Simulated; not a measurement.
# TlCl: Wannier functions and tight-binding models

Where do the localised orbitals of TlCl sit, how far are they spread, and how do the settings change that? Plan: PBE, anion s p, 4×4×4; PBE, anion s p, 6×6×6; PBE, anion p, 4×4×4; r2SCAN, anion s p, 4×4×4; r2SCAN, anion p, 4×4×4; r2SCAN, cation s and anion p, disentangled, 4×4×4; HSE06, anion s p, 4×4×4; HSE06, anion p, 4×4×4 (level, trial orbitals, Wannier mesh).

The COD entry's cell or inner coordinates are ideal or old and differ from later refinements, so a difference from it is no clean test against experiment.

Program: an electronic-structure code. Level of theory: plane waves, PAW. These are calculated values, not measurements.

1 further run of the same task is left out (it didn't finish). Runs told in other sessions of the task aren't counted.

### Step 1. The system as given

Symmetry: Pm-3m, No. 221, cubic system. Conventional cell: a = 3.794 Å, b = 3.794 Å, c = 3.794 Å, α = 90.00°, β = 90.00°, γ = 90.00°. Tl (site symmetry m-3m) has 8 Cl at 3.29 Å in its first shell of neighbours. Around Cl (site symmetry m-3m) lie 8 Tl at 3.29 Å.

As a file:

```
CELL_PARAMETERS angstrom
3.79363 0.00000 0.00000
0.00000 3.79363 0.00000
0.00000 0.00000 3.79363
ATOMIC_POSITIONS crystal
Tl 0.00000 0.00000 0.00000
Cl 0.50000 0.50000 0.50000
```

The cell was relaxed beforehand with r2SCAN+rVV10; those runs aren't shown. No run includes spin-orbit coupling, which matters for Tl.

### Step 2. PBE, anion s p, 4×4×4

Contents of input.yaml:

```yaml
crystal:
  lattice:
    - [3.7936346945, 0.0, 0.0]
    - [0.0, 3.7936346945, 0.0]
    - [0.0, 0.0, 3.7936346945]
  atoms:
    - { symbol: Tl, position: [0.0, 0.0, 0.0] }
    - { symbol: Cl, position: [0.5, 0.5, 0.5] }
kpoints:
  mp_grid: { grid: [6, 6, 6] }
  band_path:
    path:
      - [[0.0, 0.0, 0.0], [-8.791316449344e-51, 0.5, 5.076740644419e-35], [0.5, 0.5, -8.461234407364e-36], [0.0, 0.0, 0.0], [0.5, 0.5, 0.5], [-8.791316449344e-51, 0.5, 5.076740644419e-35]]
      - [[0.5, 0.5, 0.5], [0.5, 0.5, -8.461234407364e-36]]
    npoints: 10
hamiltonian:
  xc: pbe
scf:
  occupations: { method: fixed }
  n_extra_bands: 6
output:
  forces: false
  stress: false
  eigenvalues: true
  wannier:
    kmesh: [4, 4, 4]
    projections: [{ species: Cl, l: s, shell: 3 }, { species: Cl, l: p, shell: 3 }]
    minimise: true
    write_hr: true
    conv_tol: 1.0e-08
    max_iter: 3000
  write_density: true
  write_potential: true
  elf: true
  volumetric_format: npy
```

Launch:

```bash
dft run input.yaml --threads 4 --pin off --max-ram 3686MiB --backend cpu --events-out ev --progress --plain --runs-dir out
```

Log, shortened:

```text
Warning: RAYON_NUM_THREADS=4 ignored (pool sized by the plan → 4); use --threads N
scf.n_extra_bands = 6 over 10 filled bands (N_el = 20.0): the run solves 16 bands
[...]
Pseudopotentials: kind: paw
Pseudopotential: Tl, paw, valence charge 13, recommended cutoff 420 eV (normal), Tl.paw
Pseudopotential: Cl, paw, valence charge 7, recommended cutoff 420 eV (normal), Cl.paw
Functional definition: PBE
[...]
Crystal: 2 atoms, lattice volume = 54.597 Å³
Basis set: ecut = 420 eV, 1045 PW (Γ)
Bands: 16, of which v1, the nominal top of the filled ones, is band 10 counted from 1 (9 counted from 0)
Symmetry: 48 space group operations
Space group: Pm-3m (ITA 221), of the structure as read, at distance tolerance 3.8e-5 Å
k-points: 20 of 216
[...]
SCF iter   1: F=—  HF=-12525.579583 eV  |F-HF|=—  |Δ(HF+E_count)|=         —  Δρ=4.61e-4  dr2=8.52e-5  ethr=1.77e-3  ⟨swp⟩=4.3  Hψ=1393  notcnv=0  defer=69
[...]
SCF iter   7: F=-12525.578822 eV  HF=-12525.578822 eV  |F-HF|=2.17e-8  |Δ(HF+E_count)|=   9.45e-8  Δρ=5.32e-6  dr2=2.74e-8  ethr=5.00e-10  ⟨swp⟩=7.2  Hψ=1571  notcnv=0
[...]
NSCF: frozen V_eff on 62 k-points
NSCF: frozen V_eff on 13 k-points
the Wannier pass solved 13 of the 64 points of its mesh, and has the states at the others by symmetry: states obtained by the crystal's operations at points that were solved too leave a residual of 1.86e-13 eV (read by the count's bands and the next), within 4.17e-6 eV
SCF converged after 7 iterations
Free energy (F): -12525.578822 eV
[...]
E sigma→0 (E₀):  -12525.578822 eV
Fermi energy:    5.665343 eV
[...]
--- Band table (eV; the first three rows and the last of 20) ---
  k-point 0: bands = ["-8.3302", "-4.3576", "-4.3576", "-4.0896", "-4.0896", "-4.0896", "1.0278", "3.9758", "3.9758", "3.9758", "13.3647", "13.3647", "13.6000", "13.6000", "13.6000", "18.5268"]
[...]
Wannier search: line search 1 of at most 3000: gauge-dependent spread (as the search counts it) 1.4504915 Å², largest recent change 5.6e-3 Å² and fall left 1.2e-6 Å² against conv_tol 1.0e-8 Å², 0 stops escaped
```

Wall time 0.86 s (4 threads of Arm Neoverse V2, shared host); peak memory 0.29 GiB.

wannier.win, as written (k points left out):

```
! dft wannier90 interface
! projections by site (counted from 0) and shell: 1 3S, 1 3P
! states of the run's bands (counted from 1): 1-1, combinations of 7-10
! their least projectability: 0.9073
num_bands = 4
num_wann  = 4
num_iter  = 2000
conv_tol = 1e-8
conv_window = 5
guiding_centres = true
write_hr = true

begin unit_cell_cart
Ang
  3.7936346945  0.0  0.0
  0.0  3.7936346945  0.0
  0.0  0.0  3.7936346945
end unit_cell_cart

begin atoms_frac
Tl  0.0  0.0  0.0
Cl  0.5  0.5  0.5
end atoms_frac

mp_grid = 4 4 4
```

wannier.win names the bands that the functions span: 1, combinations of 7-10 (counted from 1; 10 are filled). Combinations are drawn from entangled bands, so such a model needn't follow any one band.

The head of wannier.spreads.toml:

```toml
omega_i_ang2 = 4.804239677007317
omega_d_ang2 = 0.00042720063062081444
omega_od_ang2 = 0.7751834444071934
omega_total_ang2 = 5.579850322045131
least_projectability = 0.9073409951071914
b_vectors_match_mmn = true
n_iter = 66
converged = true
rejected_fitted_steps = 0
```

The functions (centres in Å, on-site energies from the top of the filled bands):

| n | x | y | z | spread (Å²) | on-site (eV) | nearest atoms | distance (Å) |
| --- | --- | --- | --- | --- | --- | --- | --- |
| 1 | 1.639 | 1.639 | 1.639 | 1.381 | -5.166 | Cl2 | 0.45 |
| 2 | 1.816 | 1.816 | 2.325 | 1.400 | -4.958 | Cl2 | 0.44 |
| 3 | 2.325 | 1.816 | 1.816 | 1.400 | -4.958 | Cl2 | 0.44 |
| 4 | 1.816 | 2.325 | 1.816 | 1.400 | -4.958 | Cl2 | 0.44 |

The largest hoppings ⟨m, 0|H|n, R⟩, one of each Hermitian pair (signs follow the phases of the functions):

| m | n | R | distance (Å) | t (eV) |
| --- | --- | --- | --- | --- |
| 1 | 3 | 0 0 0 | 0.73 | -2.934 |
| 1 | 4 | 0 0 0 | 0.73 | -2.934 |
| 1 | 2 | 0 0 0 | 0.73 | -2.934 |
| 3 | 4 | 0 0 0 | 0.72 | -2.832 |
| 2 | 3 | 0 0 0 | 0.72 | -2.832 |
| 2 | 4 | 0 0 0 | 0.72 | -2.832 |
| 2 | 2 | 0 0 1 | 3.79 | 0.289 |
| 4 | 4 | 0 1 0 | 3.79 | 0.289 |
| 3 | 3 | 1 0 0 | 3.79 | 0.289 |
| 3 | 1 | 1 0 0 | 3.12 | -0.278 |
| 4 | 1 | 0 1 0 | 3.12 | -0.278 |
| 2 | 1 | 0 0 1 | 3.12 | -0.278 |
| 2 | 3 | 0 0 1 | 3.32 | -0.120 |
| 2 | 4 | 0 0 1 | 3.32 | -0.120 |

Interpolated bands at the corners of the path, eV from the top of the filled bands:

| point | e1 | e2 | e3 | e4 |
| --- | --- | --- | --- | --- |
| Γ | -14.00 | -1.69 | -1.69 | -1.69 |
| X | -13.72 | -3.76 | -1.23 | -1.23 |
| M | -13.60 | -3.23 | -3.23 | -1.19 |
| Γ | -14.00 | -1.69 | -1.69 | -1.69 |
| R | -13.39 | -2.19 | -2.19 | -2.19 |
| X | -13.72 | -3.76 | -1.23 | -1.23 |
| R | -13.39 | -2.19 | -2.19 | -2.19 |
| M | -13.60 | -3.23 | -3.23 | -1.19 |

Along the path each interpolated band stays within 0.01, 2.00, 0.70, 0.79 eV of the nearest computed level, from the lowest band up.

Misses of an eV or more mean that the model does not follow those bands.

Density in a lattice plane of the grid's cell (edges 3.79 and 3.79 Å, at 0.000 of the third edge), which holds Tl.

Ten even steps from '0' (0.04 e/Å³) to '9' (9.05 e/Å³):
```
876421000000000000012467
554321000000000000012345
332210000000000000001223
111100000000000000000111
000000000000000000000000
000000000000000000000000
000000000000000000000000
000000000000000000000000
000000000000000000000000
000000000000000000000000
000000000000000000000000
000000000000000000000000
000000000000000000000000
000000000000000000000000
000000000000000000000000
111100000000000000000111
332210000000000000001223
554321000000000000012345
876421000000000000012467
986431000000000000013468
```
Columns run along the first of these edges and rows up along the second, over one cell in 24 and 20 even steps from the bottom left corner. Atoms in the plane (fractional): Tl at (0.00, 0.00).

ELF in the same plane.

Ten even steps from '0' (0.01) to '9' (0.44):
```
000369987521012578996300
012589986420002468998521
456899875310001357899865
899998764210001246789999
999987642100000124678999
888765321000000012356788
666543210000000001234566
433221000000000000012233
111100000000000000000111
000000000000000000000000
111100000000000000000111
433221000000000000012233
666543210000000001234566
888765321000000012356788
999987642100000124678999
899998764210001246789999
456899875310001357899865
012589986420002468998521
000369987521012578996300
610259987521012578995201
```
Columns run along the first of these edges and rows up along the second, over one cell in 24 and 20 even steps from the bottom left corner. Atoms in the plane (fractional): Tl at (0.00, 0.00).

Both are smooth fields of the valence electrons: close to the nuclei they are not physical.

Outside the cores ELF peaks at 0.87 in the shell around Cl, 0.8 Å from Cl.

### Step 3. PBE, anion s p, 6×6×6

Changes to input.yaml since step 2:

```diff
@@ -25,3 +25,3 @@
   wannier:
-    kmesh: [4, 4, 4]
+    kmesh: [6, 6, 6]
     projections: [{ species: Cl, l: s, shell: 3 }, { species: Cl, l: p, shell: 3 }]
```

Launch:

```bash
dft run input.yaml --threads 4 --pin off --max-ram 3686MiB --backend cpu --events-out ev --progress --plain --runs-dir out
```

Log, shortened:

```text
Warning: RAYON_NUM_THREADS=4 ignored (pool sized by the plan → 4); use --threads N
scf.n_extra_bands = 6 over 10 filled bands (N_el = 20.0): the run solves 16 bands
[...]
Pseudopotentials: kind: paw
Pseudopotential: Tl, paw, valence charge 13, recommended cutoff 420 eV (normal), Tl.paw
Pseudopotential: Cl, paw, valence charge 7, recommended cutoff 420 eV (normal), Cl.paw
Functional definition: PBE
[...]
Crystal: 2 atoms, lattice volume = 54.597 Å³
Basis set: ecut = 420 eV, 1045 PW (Γ)
Bands: 16, of which v1, the nominal top of the filled ones, is band 10 counted from 1 (9 counted from 0)
Symmetry: 48 space group operations
Space group: Pm-3m (ITA 221), of the structure as read, at distance tolerance 3.8e-5 Å
k-points: 20 of 216
[...]
SCF iter   1: F=—  HF=-12525.579583 eV  |F-HF|=—  |Δ(HF+E_count)|=         —  Δρ=4.61e-4  dr2=8.52e-5  ethr=1.77e-3  ⟨swp⟩=4.3  Hψ=1393  notcnv=0  defer=69
[...]
SCF iter   7: F=-12525.578822 eV  HF=-12525.578822 eV  |F-HF|=2.17e-8  |Δ(HF+E_count)|=   9.45e-8  Δρ=5.32e-6  dr2=2.74e-8  ethr=5.00e-10  ⟨swp⟩=7.2  Hψ=1571  notcnv=0
[...]
NSCF: frozen V_eff on 62 k-points
NSCF: frozen V_eff on 23 k-points
the Wannier pass solved 23 of the 216 points of its mesh, and has the states at the others by symmetry: states obtained by the crystal's operations at points that were solved too leave a residual of 3.32e-13 eV (read by the count's bands and the next), within 4.76e-6 eV
SCF converged after 7 iterations
Free energy (F): -12525.578822 eV
[...]
E sigma→0 (E₀):  -12525.578822 eV
Fermi energy:    5.665343 eV
[...]
--- Band table (eV; the first three rows and the last of 20) ---
  k-point 0: bands = ["-8.3302", "-4.3576", "-4.3576", "-4.0896", "-4.0896", "-4.0896", "1.0278", "3.9758", "3.9758", "3.9758", "13.3647", "13.3647", "13.6000", "13.6000", "13.6000", "18.5268"]
[...]
Wannier search: line search 1 of at most 3000: gauge-dependent spread (as the search counts it) 1.4843337 Å², largest recent change 1.1e-2 Å² and fall left 3.4e-6 Å² against conv_tol 1.0e-8 Å², 0 stops escaped
WARN: <dir> 62 periodic images of 62 elements of H(R) lie 4.88e-4 to 1.95e-3 Å beyond their element's nearest image, near the 9.77e-4 Å window within which an element is shared among its images; whether they share it moves the interpolated H(k) by 1.6e-2 eV (Frobenius norm, root mean [...]
```

It took 1.1 s on 4 threads of Arm Neoverse V2, shared host; peak memory 0.31 GiB.

wannier.win names the bands that the functions span: 1, combinations of 7-10 (counted from 1; 10 are filled). Combinations are drawn from entangled bands, so such a model needn't follow any one band.

The head of wannier.spreads.toml:

```toml
omega_i_ang2 = 5.3878348567471335
omega_d_ang2 = 0.0003461564571793414
omega_od_ang2 = 0.7820566771113031
omega_total_ang2 = 6.170237690315616
least_projectability = 0.8494414155511485
b_vectors_match_mmn = true
n_iter = 44
converged = true
rejected_fitted_steps = 0
```

The functions (centres in Å, on-site energies from the top of the filled bands):

```
n      x      y      z  spread (Å²)  on-site (eV)  nearest atoms  distance (Å)
1  1.643  1.643  1.644        1.532        -5.101            Cl2          0.44
2  1.816  1.815  2.317        1.546        -4.972            Cl2          0.44
3  2.317  1.815  1.815        1.546        -4.972            Cl2          0.44
4  1.815  2.317  1.815        1.546        -4.972            Cl2          0.44
```

Along the path each interpolated band stays within 0.01, 2.06, 0.62, 0.75 eV of the nearest computed level, from the lowest band up.

Misses of an eV or more mean that the model does not follow those bands.

### Step 4. PBE, anion p, 4×4×4

Changes to input.yaml since step 3:

```diff
@@ -25,4 +25,4 @@
   wannier:
-    kmesh: [6, 6, 6]
-    projections: [{ species: Cl, l: s, shell: 3 }, { species: Cl, l: p, shell: 3 }]
+    kmesh: [4, 4, 4]
+    projections: [{ species: Cl, l: p, shell: 3 }]
     minimise: true
@@ -31,5 +31 @@
     max_iter: 3000
-  write_density: true
-  write_potential: true
-  elf: true
-  volumetric_format: npy
```

Launch:

```bash
dft run input.yaml --threads 4 --pin off --max-ram 3686MiB --backend cpu --events-out ev --progress --plain --runs-dir out
```

Log, shortened:

```text
Warning: RAYON_NUM_THREADS=4 ignored (pool sized by the plan → 4); use --threads N
scf.n_extra_bands = 6 over 10 filled bands (N_el = 20.0): the run solves 16 bands
[...]
Pseudopotentials: kind: paw
Pseudopotential: Tl, paw, valence charge 13, recommended cutoff 420 eV (normal), Tl.paw
Pseudopotential: Cl, paw, valence charge 7, recommended cutoff 420 eV (normal), Cl.paw
Functional definition: PBE
[...]
Crystal: 2 atoms, lattice volume = 54.597 Å³
Basis set: ecut = 420 eV, 1045 PW (Γ)
Bands: 16, of which v1, the nominal top of the filled ones, is band 10 counted from 1 (9 counted from 0)
Symmetry: 48 space group operations
Space group: Pm-3m (ITA 221), of the structure as read, at distance tolerance 3.8e-5 Å
k-points: 20 of 216
[...]
SCF iter   1: F=—  HF=-12525.579583 eV  |F-HF|=—  |Δ(HF+E_count)|=         —  Δρ=4.61e-4  dr2=8.52e-5  ethr=1.77e-3  ⟨swp⟩=4.3  Hψ=1393  notcnv=0  defer=69
[...]
SCF iter   7: F=-12525.578822 eV  HF=-12525.578822 eV  |F-HF|=2.17e-8  |Δ(HF+E_count)|=   9.45e-8  Δρ=5.32e-6  dr2=2.74e-8  ethr=5.00e-10  ⟨swp⟩=7.2  Hψ=1571  notcnv=0
[...]
NSCF: frozen V_eff on 62 k-points
NSCF: frozen V_eff on 13 k-points
the Wannier pass solved 13 of the 64 points of its mesh, and has the states at the others by symmetry: states obtained by the crystal's operations at points that were solved too leave a residual of 1.86e-13 eV (read by the count's bands and the next), within 4.17e-6 eV
SCF converged after 7 iterations
Free energy (F): -12525.578822 eV
[...]
E sigma→0 (E₀):  -12525.578822 eV
Fermi energy:    5.665343 eV
[...]
--- Band table (eV; the first three rows and the last of 20) ---
  k-point 0: bands = ["-8.3302", "-4.3576", "-4.3576", "-4.0896", "-4.0896", "-4.0896", "1.0278", "3.9758", "3.9758", "3.9758", "13.3647", "13.3647", "13.6000", "13.6000", "13.6000", "18.5268"]
[...]
Wannier search: line search 1 of at most 3000: gauge-dependent spread (as the search counts it) 0.0324351 Å², largest recent change 2.1e-17 Å² and fall left 4.5e-23 Å² against conv_tol 1.0e-8 Å², 0 stops escaped
```

Run time: 0.79 s. Hardware: 4 threads of Arm Neoverse V2, shared host; peak memory 0.28 GiB.

wannier.win names the bands that the functions span: combinations of 7-10 (counted from 1; 10 are filled). Combinations are drawn from entangled bands, so such a model needn't follow any one band.

The head of wannier.spreads.toml:

```toml
omega_i_ang2 = 5.384358285000264
omega_d_ang2 = 0.000000000000000000000000046512819511190446
omega_od_ang2 = 0.032435072614296914
omega_total_ang2 = 5.416793357614561
least_projectability = 0.9054707278779716
b_vectors_match_mmn = true
n_iter = 5
converged = true
rejected_fitted_steps = 0
```

The functions (centres in Å, on-site energies from the top of the filled bands):

```
n      x      y      z  spread (Å²)  on-site (eV)  nearest atoms  distance (Å)
1  1.897  1.897  1.897        1.806        -2.115            Cl2          0.00
2  1.897  1.897  1.897        1.806        -2.115            Cl2          0.00
3  1.897  1.897  1.897        1.806        -2.115            Cl2          0.00
```

The largest hoppings ⟨m, 0|H|n, R⟩, one of each Hermitian pair (signs follow the phases of the functions):

```csv
m,n,R,distance (Å),t (eV)
3,3,0 1 0,3.79,0.429
2,2,1 0 0,3.79,0.429
1,1,0 0 1,3.79,0.429
3,3,1 0 0,3.79,-0.058
1,1,1 0 0,3.79,-0.058
1,1,0 1 0,3.79,-0.058
3,3,0 0 1,3.79,-0.058
2,2,0 0 1,3.79,-0.058
2,2,0 1 0,3.79,-0.058
2,3,1 -1 1,6.57,0.052
3,2,1 -1 1,6.57,0.052
1,3,1 -1 -1,6.57,-0.052
3,1,1 -1 -1,6.57,-0.052
1,3,1 1 -1,6.57,0.052
```

Interpolated bands at the corners of the path, eV from the top of the filled bands:

```
point     e1     e2     e3
    Γ  -1.69  -1.69  -1.69
    X  -3.76  -1.23  -1.23
    M  -3.23  -3.23  -1.19
    Γ  -1.69  -1.69  -1.69
    R  -2.19  -2.19  -2.19
    X  -3.76  -1.23  -1.23
    R  -2.19  -2.19  -2.19
    M  -3.23  -3.23  -1.19
```

Along the path each interpolated band stays within 2.01, 0.69, 0.73 eV of the nearest computed level, from the lowest band up.

Misses of an eV or more mean that the model does not follow those bands.

### Step 5. r2SCAN, anion s p, 4×4×4

Changes to input.yaml since step 4:

```diff
@@ -16,3 +16,3 @@
 hamiltonian:
-  xc: pbe
+  xc: r2scan
 scf:
@@ -26,3 +26,3 @@
     kmesh: [4, 4, 4]
-    projections: [{ species: Cl, l: p, shell: 3 }]
+    projections: [{ species: Cl, l: s, shell: 3 }, { species: Cl, l: p, shell: 3 }]
     minimise: true
```

Launch:

```bash
dft run input.yaml --threads 4 --pin off --max-ram 3686MiB --backend cpu --events-out ev --progress --plain --runs-dir out
```

Log, shortened:

```text
Warning: RAYON_NUM_THREADS=4 ignored (pool sized by the plan → 4); use --threads N
scf.n_extra_bands = 6 over 10 filled bands (N_el = 20.0): the run solves 16 bands
[...]
Pseudopotentials: kind: paw
Pseudopotential: Tl, paw, valence charge 13, recommended cutoff 500 eV (meta_gga), Tl.paw
Pseudopotential: Cl, paw, valence charge 7, recommended cutoff 500 eV (meta_gga), Cl.paw
Functional definition: r2SCAN
[...]
Crystal: 2 atoms, lattice volume = 54.597 Å³
Basis set: ecut = 500 eV, 1357 PW (Γ), exchange–correlation on 120×120×120 points (64 copies of the dense FFT grid, shifted against one another)
Bands: 16, of which v1, the nominal top of the filled ones, is band 10 counted from 1 (9 counted from 0)
Symmetry: 48 space group operations
Space group: Pm-3m (ITA 221), of the structure as read, at distance tolerance 3.8e-5 Å
k-points: 20 of 216
[...]
SCF iter   6: F=-12544.448754 eV  HF=-12544.448754 eV  |F-HF|=2.79e-9  |Δ(HF+E_count)|=   2.69e-7  Δρ=2.98e-6  dr2=6.40e-9  dr2_τ=7.44e-10  ethr=5.00e-10  ⟨swp⟩=8.7  Hψ=1532  notcnv=0
[...]
NSCF: frozen V_eff on 62 k-points
NSCF: frozen V_eff on 13 k-points
the Wannier pass solved 13 of the 64 points of its mesh, and has the states at the others by symmetry: states obtained by the crystal's operations at points that were solved too leave a residual of 3.67e-13 eV (read by the count's bands and the next), within 4.17e-6 eV
SCF converged after 6 iterations
Free energy (F): -12544.448754 eV
[...]
E sigma→0 (E₀):  -12544.448754 eV
Fermi energy:    5.378790 eV
[...]
--- Band table (eV; the first three rows and the last of 20) ---
  k-point 0: bands = ["-9.2530", "-5.0232", "-5.0232", "-4.7496", "-4.7496", "-4.7496", "0.7932", "3.5981", "3.5981", "3.5981", "13.5944", "13.5944", "13.8422", "13.8422", "13.8422", "19.0323"]
[...]
Wannier search: line search 1 of at most 3000: gauge-dependent spread (as the search counts it) 1.4667053 Å², largest recent change 5.7e-3 Å² and fall left 1.0e-6 Å² against conv_tol 1.0e-8 Å², 0 stops escaped
```

Run time: 1.7 s. Hardware: 4 threads of Arm Neoverse V2, shared host; peak memory 0.39 GiB.

wannier.win names the bands that the functions span: 1, combinations of 7-10 (counted from 1; 10 are filled). Combinations are drawn from entangled bands, so such a model needn't follow any one band.

The head of wannier.spreads.toml:

```toml
omega_i_ang2 = 4.579810544302774
omega_d_ang2 = 0.00041109854485163266
omega_od_ang2 = 0.7769928683511709
omega_total_ang2 = 5.357214511198796
least_projectability = 0.9241589189207281
b_vectors_match_mmn = true
n_iter = 69
converged = true
rejected_fitted_steps = 0
```

The functions (centres in Å, on-site energies from the top of the filled bands):

```
n      x      y      z  spread (Å²)  on-site (eV)  nearest atoms  distance (Å)
1  1.637  1.637  1.637        1.327        -5.423            Cl2          0.45
2  1.815  1.815  2.328        1.343        -5.215            Cl2          0.45
3  2.328  1.815  1.815        1.343        -5.215            Cl2          0.45
4  1.815  2.328  1.815        1.343        -5.215            Cl2          0.45
```

Along the path each interpolated band stays within 0.01, 2.11, 0.57, 0.66 eV of the nearest computed level, from the lowest band up.

Misses of an eV or more mean that the model does not follow those bands.

(Continued in part 2 of 2.)
